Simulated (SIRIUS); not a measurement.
**LaSb under changes of volume**

One of the cells (34.170 Å³/atom); the others are scaled copies at fixed shape and fractional positions:

```
La Sb
1.0
     0.00000    3.24500    3.24500
     3.24500    0.00000    3.24500
     3.24500    3.24500    0.00000
La Sb
1 1
Direct
  0.00000 0.00000 0.00000
  0.50000 0.50000 0.50000
```

* Program: SIRIUS 7.12.0
* Functional: PBEsol
* Potentials or basis: PseudoDojo 0.4.1 PBEsol standard (scalar relativistic)
* Cutoff: 1500 eV
* Density cutoff: 6000 eV
* k mesh: 7 × 7 × 7
* Occupations: fermi-dirac, width 0.05 eV
* Spin: no spin polarisation

```tsv
volume (Å³/atom)	energy over the lowest point (meV/atom)	pressure (GPa)
32.120	?	?
32.803	3.31	1.4
33.487	0.00	0.1
34.170	1.80	-1.0
34.853	8.19	-2.0
35.537	18.70	-2.9
36.220	32.87	-3.7
```

Q: What does the run at 32.120 Å³/atom give?

A: Energy over the lowest point 12.30 meV/atom; pressure 2.8 GPa.

Worked out: A Birch-Murnaghan fit of order 3 (a polynomial in V^(-2/3)) to the other rows has its minimum at 33.57 Å³/atom with B0 = V·E''(V) = 58 GPa and B' = 4.4. It gives 12.33 meV/atom at 32.120 Å³/atom, against the run's 12.30, and -dE/dV = 2.8 GPa, against 2.8.

Energies are extrapolated to zero smearing.

Timing: 7 timed runs behind this (PBEsol single point; inputs of 2 atoms) needed 50 to 67 s of wall time each (median 56 s), on 4 threads of Intel Xeon 6975P-C (Granite Rapids). The hosts were shared with other jobs.
